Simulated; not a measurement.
Runs of the program on HgF2. The structure is cubic, space group Fm-3m (No. 225). Conventional cell: a = 5.540 Å, b = 5.540 Å, c = 5.540 Å, α = 90.00°, β = 90.00°, γ = 90.00°. Around Hg (site symmetry m-3m) lie 8 F at 2.40 Å. Around F (site symmetry -43m) lie 4 Hg at 2.40 Å.

```tsv
task	level	cutoff (eV)	points for each segment of the path	gap on the mesh (eV)	pressure (GPa)	V0 of scaled cells (Å³/atom)	B0 (GPa)
band structure	LDA	420	14	0.70	-5.0	-	-
band structure	r2SCAN	500	14	1.50	0.4	-	-
equation of state	PBEsol	420	-	-	-	(a)	(b)
band structure	PBEsol	420	14	0.80	(c)	-	-
equation of state	LDA	420	-	-	-	13.51	120
```

Alike in all rows: potentials or basis built-in PAW; no spin polarisation; cell as given; k mesh 8 × 8 × 8; smearing fermi-dirac 0.05 eV.

**Question.** Fill in the values left out.

**Answer.** (a) 14.16; (b) 102; (c) -0.1.

Caveats: spin-orbit coupling is left out, which moves the levels of the heavy elements (some runs); the PAW data sets come from PBE, with cores solved anew for the run's functional, which leaves a small shift of forces and pressure (some runs).

A k mesh can miss the band edges, and the runs leave out spin-orbit coupling on Hg.

Runs at the PBE level aren't shown here.

Run times: 5 timed runs behind this (inputs of 3 atoms) needed 4.1 to 13 s of wall time each (median 8.3 s), on 1 to 2 threads of Arm Neoverse N1 or Intel Xeon at 2.3 GHz. Among them: PBEsol band structure, 4.1 s on 2 threads; PBEsol equation of state, 13 s on 2 threads. Each time covers all that its run computed. The hosts were shared with other jobs. The program was a development build.
